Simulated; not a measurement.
**NbAgO3: band structure with HSE06**

NbAgO3:

```
CELL_PARAMETERS angstrom
4.02399 0.00000 0.00000
0.00000 4.02399 0.00000
0.00000 0.00000 4.02399
ATOMIC_POSITIONS crystal
Ag 0.50000 0.50000 0.50000
Nb 0.00000 0.00000 0.00000
O 0.00000 0.00000 0.50000
O 0.00000 0.50000 0.00000
O 0.50000 0.00000 0.00000
```

The cell comes from a database or a generator and needn't be the stable form of this composition.

```yaml
Program: an electronic-structure code
Task: band structure
Functional: HSE06
Potentials_or_basis: built-in PAW
Cutoff: "420 eV (not typed: the program's choice for these potentials)"
k_mesh: 6 × 6 × 6
Occupations: fermi-dirac, width 0.05 eV
Spin: no spin polarisation
Path: "[[\"G\", \"X\", \"M\", \"G\", \"R\", \"X\"], [\"M\", \"R\"]]"
Points_for_each_segment_of_the_path: 4
```

The pressure is -10.6 GPa, the band gap on the k mesh is 2.61 eV, indirect (least direct gap 2.95 eV) and the band gap along the path is 2.61 eV, indirect (least direct gap 2.95 eV).

Levels at the corners of the path, in eV from the valence-band top:
```
point  band 21  band 22  band 23  band 24  band 25  band 26  band 27  band 28  band 29  band 30
    Γ    -1.38    -1.38    -1.14    -1.14    -1.14     2.72     2.72     2.72     3.39     6.25
    X    -1.66    -1.66    -0.41    -0.33    -0.33     2.61     5.24     5.24     6.26     6.67
    M    -1.75    -1.65    -0.87    -0.87     0.00     5.28     5.28     6.37     7.27     7.71
    Γ    -1.38    -1.38    -1.14    -1.14    -1.14     2.72     2.72     2.72     3.39     6.25
    R    -1.69    -1.69    -0.27    -0.27    -0.27     5.27     6.48     6.48     6.48    12.10
    X    -1.66    -1.66    -0.41    -0.33    -0.33     2.61     5.24     5.24     6.26     6.67
    M    -1.75    -1.65    -0.87    -0.87     0.00     5.28     5.28     6.37     7.27     7.71
    R    -1.69    -1.69    -0.27    -0.27    -0.27     5.27     6.48     6.48     6.48    12.10
```

Wall time 83 s on 1 × NVIDIA H100 80GB HBM3 with 2 threads of AMD EPYC 7R13 Processor (Zen 3), with other jobs on the host, peak memory 3.9 GiB.

Caveat: the pressure holds a Pulay correction of +0.4 GPa for the finite cutoff; the PAW data sets come from PBE, with cores solved anew for the run's functional, which leaves a small shift of forces and pressure; the thresholds are loose for stress.
